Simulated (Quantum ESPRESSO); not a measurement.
NbRu under changes of volume

One of the cells (16.155 Å³/atom); the others are scaled copies at fixed shape and fractional positions:

```xyz
2
Lattice="2.3289 -1.6371 0.0000 2.3289 1.6371 0.0000 -0.0145 0.0000 4.2371" Properties=species:S:1:pos:R:3 pbc="T T T"
Ru    2.3217    0.0000    2.1185
Nb    0.0000    0.0000    0.0000
```

The cell comes from a database or a generator and needn't be the stable form of this composition.

* Program: Quantum ESPRESSO 7.5
* Functional: LDA
* Potentials or basis: GBRV 1.5 LDA
* Cutoff: 612 eV
* Density cutoff: 4898 eV
* k mesh: 10 × 10 × 6
* Occupations: fermi-dirac, width 0.05 eV
* Spin: no spin polarisation

| volume (Å³/atom) | energy over the lowest point (meV/atom) | pressure (GPa) |
| --- | --- | --- |
| 15.186 | 0.00 | -1.0 |
| 15.509 | 7.05 | -6.2 |
| 15.832 | 24.05 | -10.9 |
| 16.155 | 49.94 | -15.0 |
| 16.478 | 83.76 | -18.7 |
| 16.801 | 124.65 | -22.0 |
| 17.124 | ? | ? |

Task: What does the run at 17.124 Å³/atom give?

Result: Energy over the lowest point 171.81 meV/atom; pressure -25.0 GPa.

Worked out: A Birch-Murnaghan fit of order 3 (a polynomial in V^(-2/3)) to the other rows has its minimum at 15.14 Å³/atom, just outside them, with B0 = V·E''(V) = 264 GPa and B' = 4.4 at fixed shape and positions, which overstates the stiffness. It gives 171.85 meV/atom at 17.124 Å³/atom, against the run's 171.81, and -dE/dV = -24.9 GPa, against -25.0.

Energies are extrapolated to zero smearing.

Run times: 7 timed runs behind this (LDA single point; inputs of 2 atoms) needed 27 to 31 s of wall time each (median 28 s), on 2 MPI ranks of Arm Neoverse V2. Launch command: `OMP_NUM_THREADS=1 mpirun -n 2 pw.x -nk 2 -in pw.in > pw.out`. The hosts were shared with other jobs.
